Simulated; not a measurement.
# E(M) for KTiS2 (R-3m)

```
K Ti S
1.0
     1.83128    1.05729    7.29687
    -1.83128    1.05729    7.29687
     0.00000   -2.11458    7.29687
K Ti S
1 1 2
Direct
  0.50000 0.50000 0.50000
  0.00000 0.00000 0.00000
  0.72947 0.72947 0.72947
  0.27053 0.27053 0.27053
```

The source of the geometry is a structure from the Materials Project; atoms and cell stay fixed.

The runs share PBE, 9×9×9 k mesh, Fermi–Dirac smearing of 0.05 eV. PAW means the program on its default frozen-core files; LAPW is all-electron LAPW. Site moments are integrated in spheres about the atoms, whose radii differ between the methods. Start moments of the first PAW run (μB): Ti2 1.

The total moment M of the cell is held by giving each spin its own Fermi level. Half their difference over μB is the field that would hold M, so μB·B = dF/dM. Energies count from each method's free run. The held moment starts on the atoms that carry the free run's moments.

Q: Does the cell keep a net moment when the moments are free, and how does its energy change with a held moment?

A: The free run ends with M = 0.93 μB per cell. 
```json
{"M (μB/cell)": "0.00", "ΔF PAW (meV/cell)": "+34.1", "ΔF LAPW (meV/cell)": "+35.1", "B, PAW (T)": "–", "largest site moment, PAW (μB)": "0.00", "pressure, PAW (GPa)": "-1.0"}
{"M (μB/cell)": "0.31", "ΔF PAW (meV/cell)": "+27.3", "ΔF LAPW (meV/cell)": "–", "B, PAW (T)": "-692", "largest site moment, PAW (μB)": "0.24", "pressure, PAW (GPa)": "-0.9"}
{"M (μB/cell)": "0.62", "ΔF PAW (meV/cell)": "+12.1", "ΔF LAPW (meV/cell)": "–", "B, PAW (T)": "-918", "largest site moment, PAW (μB)": "0.48", "pressure, PAW (GPa)": "-0.7"}
{"M (μB/cell)": "0.84", "ΔF PAW (meV/cell)": "+1.8", "ΔF LAPW (meV/cell)": "–", "B, PAW (T)": "-576", "largest site moment, PAW (μB)": "0.64", "pressure, PAW (GPa)": "-0.4"}
{"M (μB/cell)": "1.03", "ΔF PAW (meV/cell)": "+24.1", "ΔF LAPW (meV/cell)": "–", "B, PAW (T)": "+13323", "largest site moment, PAW (μB)": "0.76", "pressure, PAW (GPa)": "-0.1"}
{"M (μB/cell)": "1.17", "ΔF PAW (meV/cell)": "+147.1", "ΔF LAPW (meV/cell)": "+146.7", "B, PAW (T)": "+16560", "largest site moment, PAW (μB)": "0.80", "pressure, PAW (GPa)": "0.1"}
{"M (μB/cell)": "1.40", "ΔF PAW (meV/cell)": "+400.1", "ΔF LAPW (meV/cell)": "+399.5", "B, PAW (T)": "+20555", "largest site moment, PAW (μB)": "0.87", "pressure, PAW (GPa)": "0.4"}
```

Against an unpolarised PAW run, spin polarisation gains 8.5 meV per atom; the pressure goes from -1.0 to -0.2 GPa, the usual magnetovolume effect: the magnetic state wants the larger volume.

Separate runs put a uniform field on the spins (g = 2):

| field (T) | M PAW (μB/cell) | M LAPW (μB/cell) |
| --- | --- | --- |
| 300 | 0.957 | 0.959 |
| 600 | 0.975 | – |


The runs typed with the search for lower states off end where their start leads. These are results for the start and cell typed. The real compound can order otherwise, in a larger cell, or not at all, since semilocal functionals without spin fluctuations often overstate magnetism; near a collapse of the moment, mesh and smearing move it by tens of per cent.

Timing: 16 timed runs behind this (inputs of 4 atoms) took 4.5 to 77 s of wall time each (median 13 s), on 2 threads of Arm Neoverse V2. Launch command: `dft run input.yaml --threads 2 --pin off --max-ram 6144MiB --backend cpu --events-out ev --progress --plain --runs-dir out`. The hosts were shared, so the times are rough. The program was a development build.
